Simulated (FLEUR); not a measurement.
**PrO under changes of volume**

One of the cells (16.375 Å³/atom); the others are scaled copies at fixed shape and fractional positions:

```
CELL_PARAMETERS angstrom
0.00000 2.53937 2.53937
2.53937 0.00000 2.53937
2.53937 2.53937 0.00000
ATOMIC_POSITIONS crystal
Pr 0.00000 0.00000 0.00000
O 0.50000 0.50000 0.50000
```

The cell comes from a database or a generator and needn't be the stable form of this composition.

* Program: FLEUR MaX-R8.1 (later development tree)
* Functional: PBE
* Potentials or basis: all-electron
* Basis: FLAPW
* Kmax: 4.24 1/bohr
* k mesh: 9 × 9 × 9
* Occupations: fermi-dirac, width 0.05 eV
* Spin: collinear spin, ferromagnetic start
* Starting moments: [2.001, 0.0] μB

```tsv
volume (Å³/atom)	energy over the lowest point (meV/atom)	moment (μB per cell)
15.392	?	?
15.720	0.00	2.29
16.047	4.29	2.33
16.375	12.38	2.38
16.702	100.36	2.30
17.030	38.84	2.48
17.357	135.50	2.39
```

What does the run at 15.392 Å³/atom give?

Energy over the lowest point 0.83 meV/atom; moment 2.25 μB per cell.

The energies don't lie on one smooth curve, so no fit is given. 

Energies are extrapolated to zero smearing.

Caveats: the magnetic or orbital state may not be the lowest; without U or exact exchange the f levels are misplaced, which can shift volumes.

Timing: 7 timed runs behind this (PBE equation of state; inputs of 2 atoms) needed 71 s to 2 min of wall time each (median 89 s), on one thread of Arm Neoverse V2. Launch command: `inpgen -f crystal.txt -profile fastHighL; fleur_MPI`. The hosts were shared with other jobs, which can slow a run.
